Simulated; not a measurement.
# SrCuO2: magnetic states

Aim: for SrCuO2, compare magnetic states.

Program: an electronic-structure code. Level of theory: DFT PBE, scalar-relativistic, plane waves, PAW. These are calculated values, not measurements.

### Step 1. The structure to begin with

Symmetry: Cmcm, No. 63, orthorhombic system. The conventional cell has a = 3.574 Å, b = 16.332 Å, c = 3.911 Å, α = 90.00°, β = 90.00°, γ = 90.00°. Around Sr (site symmetry m2m) lie 7 O at 2.51 to 2.65 Å. Cu (site symmetry m2m) has 4 O at 1.89 to 1.96 Å as nearest neighbours. O (site symmetry m2m) has 3 Cu at 1.89 to 1.96 Å and 2 Sr at 2.58 Å as nearest neighbours. Around O (site symmetry m2m) lie 1 Cu at 1.91 Å and 5 Sr at 2.51 to 2.65 Å.

As a file:

```
Sr Cu O
1.0
     3.57400    0.00000    0.00000
     1.78700    8.16600    0.00000
     0.00000    0.00000    7.82200
Sr Cu O
4 4 8
Cartesian
  3.5740 5.4124 0.9778
  3.5740 5.4124 4.8887
  1.7870 2.7536 2.9333
  1.7870 2.7536 6.8442
  3.5740 0.9963 0.9778
  3.5740 0.9963 4.8887
  1.7870 7.1697 2.9333
  1.7870 7.1697 6.8442
  1.7870 7.2677 0.9778
  1.7870 7.2677 4.8887
  3.5740 0.8983 2.9333
  3.5740 0.8983 6.8442
  3.5740 2.9071 0.9778
  3.5740 2.9071 4.8887
  1.7870 5.2589 2.9333
  1.7870 5.2589 6.8442
```

The structure rests on an entry of the Crystallography Open Database; cell or positions may have been set otherwise for this series.

### Step 2. Single point: SrCuO2, moments +−−+

File input.yaml:

```yaml
crystal:
  lattice:
    - [3.574, 0.0, 0.0]
    - [1.787, 8.166, 0.0]
    - [0.0, 0.0, 7.822]
  atoms:
    - { symbol: Sr, position: [0.6686, 0.6628, 0.125] }
    - { symbol: Sr, position: [0.6686, 0.6628, 0.625] }
    - { symbol: Sr, position: [0.3314, 0.3372, 0.375] }
    - { symbol: Sr, position: [0.3314, 0.3372, 0.875] }
    - { symbol: Cu, position: [0.939, 0.122, 0.125], spin: 1.0 }
    - { symbol: Cu, position: [0.939, 0.122, 0.625], spin: -1.0 }
    - { symbol: Cu, position: [0.061, 0.878, 0.375], spin: -1.0 }
    - { symbol: Cu, position: [0.061, 0.878, 0.875], spin: 1.0 }
    - { symbol: O, position: [0.055, 0.89, 0.125] }
    - { symbol: O, position: [0.055, 0.89, 0.625] }
    - { symbol: O, position: [0.945, 0.11, 0.375] }
    - { symbol: O, position: [0.945, 0.11, 0.875] }
    - { symbol: O, position: [0.822, 0.356, 0.125] }
    - { symbol: O, position: [0.822, 0.356, 0.625] }
    - { symbol: O, position: [0.178, 0.644, 0.375] }
    - { symbol: O, position: [0.178, 0.644, 0.875] }
magnetization:
  spin_polarized: true
scf:
  occupations: { method: gaussian, width: 0.02 }
output:
  forces: true
  stress: true
  eigenvalues: true
  populations: true
  write_density: true
  write_potential: true
  elf: true
  volumetric_format: npy
hamiltonian:
  xc: pbe
kpoints:
  mp_grid: { grid: [8, 4, 4] }
```

Run with:

```bash
$ dft run input.yaml --threads 4 --pin off --max-ram 8192MiB --backend cpu --events-out ev --progress --plain --runs-dir out
```

The log of the run:

```text
Warning: crystal.symmetry: narrowed to the stabiliser of the k-point mesh — unitary ops 4 → 2; excluded 2 operations that carry a point of the 8×4×4 mesh (shift [0, 0, 0]) off the mesh (the run samples exactly the mesh kpoints.mp_grid names, as under crystal.symmetry.detect: false, and its converged state has the mesh's symmetry, not the crystal's; ε∞, the Born charges and the force constants of a linear response (`dielectric:` by the response, `phonons.method: dfpt`) are averaged over those of the crystal's operations that the state keeps within a tolerance, where `mesh_tensors`, `unaveraged_element` or `gamma_mean_max_change_ev_ang2` stands beside them; a row that `dielectric.field_direction` solves alone is averaged likewise, with nothing beside; a Γ-centred mesh of equal divisions is mapped onto itself by every operation and keeps the whole group, as does a half-shifted one under kpoints.further_shifts: images)
Warning: RAYON_NUM_THREADS=4 ignored (pool sized by the plan → 4); use --threads N
Engine: dft, x86_64-unknown-linux-gnu
Pseudopotentials: kind: paw
Pseudopotential: Sr, paw, valence charge 10, recommended cutoff 420 eV (normal), Sr.paw
Pseudopotential: Cu, paw, valence charge 19, recommended cutoff 420 eV (normal), Cu.paw
Pseudopotential: O, paw, valence charge 6, recommended cutoff 420 eV (normal), O.paw
Functional definition: PBE
  parameter kappa = 0.804
  parameter beta = 0.06672455060314922
  exchange = pbe_x(kappa = kappa, mu = beta*pi^2/3)
  correlation = pbe_c(beta = beta)
Crystal: 16 atoms, lattice volume = 228.287 Å³
Basis set: ecut = 420 eV, 4405 PW (Γ), exchange–correlation on 48×120×108 points (8 copies of the dense FFT grid, shifted against one another)
Bands: 101, of which v1, the nominal top of the filled ones, is band 82 counted from 1 (81 counted from 0)
Symmetry: 2 space group operations
k-points: 68 of 128
Non-local potential: Sr, projectors of the file, l = 0: 3, l = 1: 2, l = 2: 2
Non-local potential: Cu, projectors of the file, l = 0: 3, l = 1: 2, l = 2: 3, l = 3: 1
Non-local potential: O, projectors of the file, l = 0: 2, l = 1: 2, l = 2: 1
PAW form: soft (Blöchl's): semilocal exchange-correlation on the pseudo side does not see the compensation charge
PAW one-centre angular grid: Sr, 110 points (default); XC on 64 Gauss nodes
PAW one-centre angular grid: Cu, 590 points (default); XC on 64 Gauss nodes
PAW one-centre angular grid: O, 110 points (default); XC on 64 Gauss nodes
Initial density: superposition of atomic densities (chi_scale 0.1, normalization cell, long waves kept (reshape's long-wave potential 0.45 eV rms))
Starting moments: Σ|m| = 4 μB on 4 of 16 sites
Initial wavefunctions: pseudopotential atomic-orbital guess
Functional: x = pbe(κ = 0.804, μ = 0.2195149727645171), c = pbe(β = 0.06672455060314922)
SCF iter   1: F=—  HF=-45235.105661 eV  |F-HF|=—  |Δ(HF+E_count)|=         —  Δρ=8.72e-2 (↑8.72e-2 ↓8.72e-2)  dr2=1.01e2  dr2_m=2.40e0  M=0.000 μB ∫|m|=2.059 μB  β_m=0.30  ethr=3.10e-3  ⟨swp⟩=7.8  Hψ=33124  notcnv=0  defer=173
preconditioner: auto → Kerker (q_TF=auto, 2.582 Å⁻¹)  [metal: Δε(μ)=0.014 eV  Ē_g=11.230 eV  σ=0.020 eV  W_gap=0.37  n_scr=68 (ndim 8)  ℏωp=27.4 eV  f_vac=0.001  D(μ)=5.68/eV (n_scr^D=36)]
spin=Collinear: Kerker preconditioning applied to the charge; magnetization (m = ρ↑ − ρ↓) channel mixes plain (no charge-response kernel on spin).
SCF iter   2: F=—  HF=-45230.355140 eV  |F-HF|=—  |Δ(HF+E_count)|=    4.75e0  Δρ=4.37e-2 (↑4.37e-2 ↓4.37e-2)  dr2=1.80e1  dr2_m=2.03e0  M=0.000 μB ∫|m|=1.812 μB  β_m=0.30  ethr=3.10e-3  ⟨swp⟩=3.0  Hψ=14382  notcnv=0  defer=882
preconditioner: auto → Resta (q_TF=auto, 2.582 Å⁻¹)  ε∞=6.3  [insulator: Δε(μ)=0.250 eV  Ē_g=11.860 eV  σ=0.020 eV  W_gap=1.00  n_scr=68 (ndim 8)  ℏωp=27.4 eV  f_vac=0.000  D(μ)=0.00/eV (n_scr^D=0)  ε∞_Penn≈6.3]
spin=Collinear: Resta preconditioning applied to the charge; magnetization (m = ρ↑ − ρ↓) channel mixes plain (no charge-response kernel on spin).
SCF iter   3: F=—  HF=-45227.555706 eV  |F-HF|=—  |Δ(HF+E_count)|=    2.80e0  Δρ=2.74e-2 (↑2.74e-2 ↓2.74e-2)  dr2=1.33e1  dr2_m=4.63e-1  M=0.000 μB ∫|m|=2.250 μB  β_m=0.30  ethr=3.10e-3  ⟨swp⟩=2.8  Hψ=13708  notcnv=0  defer=970
SCF iter   4: F=—  HF=-45225.679856 eV  |F-HF|=—  |Δ(HF+E_count)|=    1.88e0  Δρ=1.66e-2 (↑1.66e-2 ↓1.66e-2)  dr2=4.60e0  dr2_m=3.38e-1  M=0.000 μB ∫|m|=2.151 μB  β_m=0.30  ethr=3.10e-3  ⟨swp⟩=2.7  Hψ=8380  notcnv=0  defer=960
SCF iter   5: F=—  HF=-45224.573526 eV  |F-HF|=—  |Δ(HF+E_count)|=    1.11e0  Δρ=1.72e-2 (↑1.72e-2 ↓1.72e-2)  dr2=6.14e-1  dr2_m=4.14e-1  M=0.000 μB ∫|m|=1.886 μB  β_m=0.30  ethr=2.80e-3  ⟨swp⟩=4.2  Hψ=13438  notcnv=0  defer=937
SCF iter   6: F=—  HF=-45224.666216 eV  |F-HF|=—  |Δ(HF+E_count)|=   9.27e-2  Δρ=1.21e-2 (↑1.21e-2 ↓1.21e-2)  dr2=2.62e-1  dr2_m=2.30e-1  M=0.000 μB ∫|m|=1.859 μB  β_m=0.30  ethr=3.75e-4  ⟨swp⟩=2.7  Hψ=8267  notcnv=0  defer=922
SCF iter   7: F=—  HF=-45224.635069 eV  |F-HF|=—  |Δ(HF+E_count)|=   3.11e-2  Δρ=8.17e-3 (↑8.17e-3 ↓8.17e-3)  dr2=5.27e-2  dr2_m=1.32e-1  M=0.000 μB ∫|m|=1.831 μB  β_m=0.30  ethr=1.60e-4  ⟨swp⟩=3.4  Hψ=9257  notcnv=0  defer=922
SCF iter   8: F=—  HF=-45224.655559 eV  |F-HF|=—  |Δ(HF+E_count)|=   2.05e-2  Δρ=5.59e-3 (↑5.59e-3 ↓5.59e-3)  dr2=6.72e-3  dr2_m=6.35e-2  M=0.000 μB ∫|m|=1.836 μB  β_m=1.00  ethr=3.21e-5  ⟨swp⟩=3.2  Hψ=9471  notcnv=0  defer=922
SCF iter   9: F=—  HF=-45224.662718 eV  |F-HF|=—  |Δ(HF+E_count)|=   7.16e-3  Δρ=1.67e-3 (↑1.67e-3 ↓1.67e-3)  dr2=2.41e-2  dr2_m=2.94e-4  M=0.000 μB ∫|m|=1.871 μB  β_m=1.00  ethr=4.10e-6  ⟨swp⟩=3.1  Hψ=13429  notcnv=0  defer=916
SCF iter  10: F=—  HF=-45224.665269 eV  |F-HF|=—  |Δ(HF+E_count)|=   2.55e-3  Δρ=7.77e-4 (↑7.77e-4 ↓7.77e-4)  dr2=3.41e-3  dr2_m=2.61e-4  M=0.000 μB ∫|m|=1.857 μB  β_m=0.30  ethr=4.10e-6  ⟨swp⟩=2.4  Hψ=10024  notcnv=0  defer=916
[... 5 lines left out ...]
SCF iter  16: F=—  HF=-45224.670231 eV  |F-HF|=—  |Δ(HF+E_count)|=   1.56e-4  Δρ=4.82e-4 (↑4.82e-4 ↓4.82e-4)  dr2=7.80e-6  dr2_m=4.84e-4  M=0.000 μB ∫|m|=1.790 μB  β_m=0.30  ethr=2.56e-9  ⟨swp⟩=2.0  Hψ=11528  notcnv=0  defer=916
SCF iter  17: F=—  HF=-45224.670332 eV  |F-HF|=—  |Δ(HF+E_count)|=   1.01e-4  Δρ=4.24e-4 (↑4.24e-4 ↓4.24e-4)  dr2=2.51e-7  dr2_m=3.76e-4  M=0.000 μB ∫|m|=1.784 μB  β_m=0.30  ethr=2.56e-9  ⟨swp⟩=2.0  Hψ=11528  notcnv=0  defer=916
Mixer restart at iter 17: flushing history
spin-set hold released at iteration 17 (site moments' squared step at or under half its running peak, from the soft ceiling on): the magnetisation degrees of freedom join the quasi-Newton model from the next iteration; the mixer history was flushed
SCF iter  18: F=—  HF=-45224.670400 eV  |F-HF|=—  |Δ(HF+E_count)|=   6.83e-5  Δρ=3.89e-4 (↑3.89e-4 ↓3.89e-4)  dr2=2.50e-6  dr2_m=3.16e-4  M=0.000 μB ∫|m|=1.778 μB  β_m=0.34  ethr=1.53e-10  ⟨swp⟩=3.0  Hψ=12441  notcnv=0  defer=916
SCF iter  19: F=—  HF=-45224.670560 eV  |F-HF|=—  |Δ(HF+E_count)|=   1.61e-4  Δρ=2.25e-4 (↑2.25e-4 ↓2.25e-4)  dr2=5.19e-5  dr2_m=8.54e-5  M=0.000 μB ∫|m|=1.759 μB  β_m=0.48  ethr=1.53e-10  ⟨swp⟩=4.2  Hψ=19274  notcnv=0  defer=916
SCF iter  20: F=—  HF=-45224.670603 eV  |F-HF|=—  |Δ(HF+E_count)|=   4.30e-5  Δρ=1.09e-4 (↑1.09e-4 ↓1.09e-4)  dr2=1.92e-5  dr2_m=1.93e-5  M=0.000 μB ∫|m|=1.737 μB  β_m=0.63  ethr=1.53e-10  ⟨swp⟩=3.9  Hψ=17578  notcnv=0  defer=916
SCF iter  21: F=—  HF=-45224.670201 eV  |F-HF|=—  |Δ(HF+E_count)|=   4.02e-4  Δρ=4.08e-5 (↑4.08e-5 ↓4.08e-5)  dr2=1.29e-6  dr2_m=3.17e-6  M=0.000 μB ∫|m|=1.731 μB  β_m=0.82  ethr=1.53e-10  ⟨swp⟩=3.0  Hψ=15759  notcnv=0  defer=916
SCF iter  22: F=—  HF=-45224.670205 eV  |F-HF|=—  |Δ(HF+E_count)|=   3.44e-6  Δρ=9.46e-6 (↑9.46e-6 ↓9.46e-6)  dr2=4.37e-7  dr2_m=5.15e-8  M=0.000 μB ∫|m|=1.726 μB  β_m=0.80  ethr=1.53e-10  ⟨swp⟩=3.0  Hψ=14293  notcnv=0  defer=916
SCF iter  23: F=—  HF=-45224.670204 eV  |F-HF|=—  |Δ(HF+E_count)|=   1.40e-8  Δρ=5.89e-6 (↑5.89e-6 ↓5.89e-6)  dr2=1.53e-7  dr2_m=1.43e-8  M=0.000 μB ∫|m|=1.726 μB  β_m=0.77  ethr=1.53e-10  ⟨swp⟩=2.0  Hψ=11256  notcnv=0  defer=916
SCF iter  24: F=-45224.670204 eV  HF=-45224.670204 eV  |F-HF|=4.58e-10  |Δ(HF+E_count)|=   1.93e-8  Δρ=9.12e-7 (↑9.12e-7 ↓9.12e-7)  dr2=2.12e-9  dr2_m=1.19e-9  M=0.000 μB ∫|m|=1.726 μB  ethr=6.10e-11  ⟨swp⟩=18.4  Hψ=57914  notcnv=0
SCF 1 converged in 24 iterations: F = -45224.670204 eV  dr2 = 2.12e-9
SCF converged after 24 iterations
Magnetization: 0.0000 μB (82.0000 up, 82.0000 down)
Absolute magnetization: 1.7079 μB (∫|ρ↑−ρ↓|, with the PAW one-centre terms)
Spin contamination: 0.5580 ħ² per cell (⟨S²⟩ above its minimum at these occupations)
Per-site moments (μB) at R_I (Å): [(0.0023530768872523453, 1.03344813), (-0.002353076887252359, 1.03344813), (-0.0023530768872522872, 1.03344813), (0.0023530768872522837, 1.03344813), (0.2779060029680998, 0.7814861999999999), (-0.2779060029680998, 0.7814861999999999), (-0.2779060029680993, 0.7814862000000004), (0.2779060029680993, 0.7814862000000004), (0.04869168509965535, 0.7814861999999999), (-0.04869168509965527, 0.7814861999999999), (-0.04869168509965421, 0.7814862000000004), (0.048691685099654144, 0.7814862000000004), (0.03806859957581861, 0.78822315), (-0.03806859957581864, 0.78822315), (-0.038068599575818485, 0.78822315), (0.038068599575818485, 0.78822315)]
Free energy (F): -45224.670204 eV
Harris-Foulkes:  -45224.670204 eV  (|F-HF|=4.58e-10)
Internal energy: -45224.670204 eV  (E = F + TS)
E sigma→0 (E₀):  -45224.670204 eV
Fermi energy:    9.964953 eV
--- Per-component energies (eV) ---
  E_band       = -2184.125501
  E_kinetic    = 3578.560143
  E_local      = -30035.454669  (includes V_loc(G=0)·N_el)
  E_nonlocal   = 2746.633177
  E_hartree    = 12811.213404
  E_xc         = -1646.294289
  E_vxc        = -1869.558770  (∫ρ·V_xc dr)
  E_paw        = -18679.425735  (= ΣΔE_a)
  E_vpaw       = -2226.755955  (= ΣTr[D̂ρ^β])
  E_aug_tail   = 0.020828  (compensation charges beyond the density's cutoff)
  E_ewald      = -13999.923062
  E_smearing   = -0.000000  (= −TS)
  E_closure    = -0.000000  (closes the sum)
  Σ components = -45224.670204   (vs F -45224.670204, Δ=0.00e0)
--- Forces (eV/Å), atoms counted from 1 ---
  atom   1  Sr    -0.00000111     0.13929463    -0.00244701
  atom   2  Sr    -0.00000111     0.13929463    -0.00244701
  atom   3  Sr     0.00000111    -0.13929463     0.00244701
  atom   4  Sr     0.00000111    -0.13929463     0.00244701
  atom   5  Cu     0.00000279     0.22101356    -0.09140592
  atom   6  Cu     0.00000279     0.22101356    -0.09140592
  atom   7  Cu    -0.00000279    -0.22101356     0.09140592
  atom   8  Cu    -0.00000279    -0.22101356     0.09140592
  atom   9  O      0.00000073    -0.11403333    -0.00201666
  atom  10  O      0.00000073    -0.11403333    -0.00201666
  atom  11  O     -0.00000073     0.11403333     0.00201666
  atom  12  O     -0.00000073     0.11403333     0.00201666
  atom  13  O      0.00000311     0.27170403     0.01718891
  atom  14  O      0.00000311     0.27170403     0.01718891
  atom  15  O     -0.00000311    -0.27170403    -0.01718891
  atom  16  O     -0.00000311    -0.27170403    -0.01718891
  max |Σ_I F_I| component: 1.39e-17 eV/Å
--- Stress (GPa, compression-positive) ---
        2.255983      -0.000083      -0.000003
       -0.000083       2.671191      -0.081405
       -0.000003      -0.081406       4.119779
  P = ⅓ Tr σ = 3.0157 GPa (30.157 kbar)
--- Band table (eV; the first three rows and the last of 136) ---
  k-point 0 ↑: bands = ["-103.1662", "-103.1655", "-102.7888", "-102.7881", "-60.7301", "-60.7251", "-60.7010", "-60.6967", "-60.2463", "-60.2409", "-60.2315", "-60.2274", "-60.1668", "-60.1660", "-60.0242", "-60.0235", "-24.1161", "-24.0617", "-24.0615", "-24.0516", "-9.2230", "-8.6566", "-8.6444", "-8.5163", "-8.3576", "-8.3572", "-7.8033", "-7.4962", "-6.1940", "-6.0276", "-5.9996", "-5.9063", "-5.9060", "-5.8834", "-5.8832", "-5.8736", "-5.8422", "-5.6290", "-5.2034", "-5.2030", "2.8975", "2.9062", "4.1387", "4.2227", "4.2400", "4.4234", "4.6243", "5.5905", "5.5935", "5.6957", "5.7321", "5.7491", "5.8247", "5.9491", "6.3446", "6.3749", "6.4522", "6.4659", "6.6794", "6.7904", "6.8535", "6.9624", "6.9646", "7.0249", "7.0704", "7.0832", "7.2405", "7.3396", "7.4388", "7.4600", "7.8886", "7.8891", "7.9979", "8.0031", "8.1807", "8.3561", "8.4106", "8.4995", "8.5201", "8.5504", "8.8622", "8.8633", "10.6995", "10.7011", "11.8101", "12.2850", "14.1354", "14.4157", "14.4226", "14.4344", "14.8994", "14.9580", "14.9593", "15.3181", "15.6899", "15.6904", "16.0099", "16.3743", "16.7850", "17.2699", "17.3764"]
[... 3 lines left out ...]
--- Löwdin populations: 16 sites ---
  site symbol       q [e]    m [muB]
     0     Sr      8.3285     0.0015
     1     Sr      8.3285    -0.0015
     2     Sr      8.3285    -0.0015
     3     Sr      8.3285     0.0015
     4     Cu     18.0263     0.2444
     5     Cu     18.0263    -0.2444
     6     Cu     18.0263    -0.2444
     7     Cu     18.0263     0.2444
     8      O      7.0290     0.0646
     9      O      7.0290    -0.0646
    10      O      7.0290    -0.0646
    11      O      7.0290     0.0646
    12      O      7.2083     0.0524
    13      O      7.2083    -0.0524
    14      O      7.2083    -0.0524
    15      O      7.2083     0.0524
  spilling = 0.009950 (of n_electrons = 164.000000)
```

Run time: 49 s. Hardware: 4 threads of INTEL XEON PLATINUM 8581C at 2.10GHz (Emerald Rapids), shared host; peak memory 2.1 GiB.

By site:

```
atom  moment in the atom's sphere (μB)  Löwdin electrons
 Sr1                              0.00              8.33
 Sr2                              0.00              8.33
 Sr3                              0.00              8.33
 Sr4                              0.00              8.33
 Cu5                              0.28             18.03
 Cu6                             -0.28             18.03
 Cu7                             -0.28             18.03
 Cu8                              0.28             18.03
  O9                              0.05              7.03
 O10                             -0.05              7.03
 O11                             -0.05              7.03
 O12                              0.05              7.03
 O13                              0.04              7.21
 O14                             -0.04              7.21
 O15                             -0.04              7.21
 O16                              0.04              7.21
```

The Löwdin counts miss 1.63 of the 164 electrons, which the atomic orbitals do not span, so they are no charges.

Density in a lattice plane of the grid's cell (edges 3.57 and 8.36 Å, at 0.125 of the third edge), which holds Sr and Cu and O.

Values in e/Å³, 12 rows by 6 columns:
```
 6.06  3.13  0.23  0.04  0.07  0.80
 2.46  2.46  0.33  0.10  0.10  0.33
 0.17  0.18  0.21  1.17  1.74  0.53
 0.22  0.05  0.22  2.39  1.07  2.39
 0.18  0.03  0.06  0.64  2.02  1.42
 0.08  0.03  0.03  0.08  0.21  0.21
 0.51  0.07  0.04  0.18  1.39  2.88
 1.70  0.15  0.05  0.15  1.70  6.64
 0.54  0.13  0.04  0.07  0.28  0.83
10.01  0.39  0.06  0.06  0.39 10.03
23.18  0.92  0.09  0.04  0.22  6.54
 0.80  0.35  0.07  0.03  0.07  0.34
```
Columns run along the first of these edges and rows up along the second, over one cell in 6 and 12 even steps from the bottom left corner. Atoms in the plane (fractional): Sr at (0.67, 0.66), Cu at (0.94, 0.12), O at (0.05, 0.89), O at (0.82, 0.36).

ELF in the same plane.

Ten even steps from ' ' (0.02) to '@' (0.86):
```
@@@@%%++..    --##@@
++++@@%%--    --%%@@
%%##@@%%::      ++@@
%%@@%%==  --++--..==
..--::  ==@@@@@@##..
..    ..%%@@++++@@%%
==    ..%%@@--  ##@@
==      ==@@@@%%@@@@
..        ::**%%##++
                    
++::    ..==##%%%%##
@@**..  ..**@@@@%%@@
@@##::    ++@@%%==**
@@**::    ::**%%%%%%
==--..    ..::--====
........  ........::
##::::..  ..::::==%%
%%--::..    ..::--%%
::......    ......::
----::..      ..::--
```
Columns run along the first of these edges and rows up along the second, over one cell in 10 and 20 even steps from the bottom left corner. Atoms in the plane (fractional): Sr at (0.67, 0.66), Cu at (0.94, 0.12), O at (0.05, 0.89), O at (0.82, 0.36).

Both are smooth fields of the valence electrons: close to the nuclei they are not physical.

Spin density (up less down) in a lattice plane of the grid's cell (edges 3.57 and 8.36 Å, at 0.125 of the third edge), which holds Sr and Cu and O.

Values in e/Å³, 12 rows by 6 columns:
```
 0.11  0.02  0.00  0.00  0.00  0.00
 0.03  0.03  0.00  0.00  0.00  0.00
 0.00  0.00  0.00  0.00  0.00  0.00
 0.00  0.00  0.00  0.00  0.00  0.00
 0.00  0.00  0.00  0.00  0.00  0.00
 0.00  0.00  0.00  0.00  0.00  0.00
 0.00  0.00  0.00  0.00  0.01  0.05
 0.01  0.00  0.00  0.00  0.01  0.15
 0.00  0.00  0.00  0.00  0.00  0.00
 0.18  0.00  0.00  0.00  0.00  0.18
 0.49 -0.01  0.00  0.00  0.00  0.04
 0.00  0.00  0.00  0.00  0.00  0.00
```
Columns run along the first of these edges and rows up along the second, over one cell in 6 and 12 even steps from the bottom left corner. Atoms in the plane (fractional): Sr at (0.67, 0.66), Cu at (0.94, 0.12), O at (0.05, 0.89), O at (0.82, 0.36).

Outside the cores ELF peaks at 0.86 beside O, off the lines to its neighbours, 0.6 Å from O; 0.86 in the shell around O, 0.6 Å from O.

(Part 1 of 2 ends here.)
